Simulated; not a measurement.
**How the vibrations of GaSb change with volume**

Method: DFT PBEsol, scalar-relativistic, plane waves, PAW. Plane waves to 420 eV; Γ-centred k mesh 12×12×12; Fermi-Dirac smearing of 0.15 eV. No spin polarisation. Phonons by linear response, acoustic sum rule imposed.

The cell, relaxed at this level:
```
Ga Sb
1.0
     0.00000    3.05627    3.05627
     3.05627    0.00000    3.05627
     3.05627    3.05627    0.00000
Ga Sb
1 1
Direct
  0.00000 0.00000 0.00000
  0.75000 0.75000 0.75000
```

Without a gap, frequencies depend on the k mesh and the smearing, soft modes most.

Cells at 0.98 and 1.02 times the equilibrium volume were relaxed in shape and atoms as far as symmetry leaves them free; γ = −d ln ν / d ln V, modes matched by rank.

**Question.** Give the optical frequencies at Γ (cm⁻¹) at the three volumes and the mode Grüneisen parameters.

**Answer.**
| 0.98 V | V | 1.02 V | γ | degeneracy |
| --- | --- | --- | --- | --- |
| 224 | 218 | 212 | 1.32 | 3 |

**Question.** What pressures hold the two strained cells, and what bulk modulus follows?

**Answer.** 1.09 GPa at 0.98 V and -0.97 GPa at 1.02 V, so B = −dP/d ln V ≈ 51 GPa.

The bands only touch here, so at this level the crystal is a zero-gap semiconductor or semimetal, not an ordinary metal; spin–orbit coupling, left out, can open or move such a gap.

Wall time of the runs, where recorded: PBEsol single point (2 runs, 2 atoms), 2.8 to 3 s each; PBEsol cell relaxation (2 atoms), 23 s; PBEsol phonon run (3 runs), 26 to 54 s each. They ran on one thread of AMD EPYC 9R45 (Zen 5) or Arm Neoverse V2. Each time covers all that its run computed. The hosts were shared with other jobs. The program was a development build.
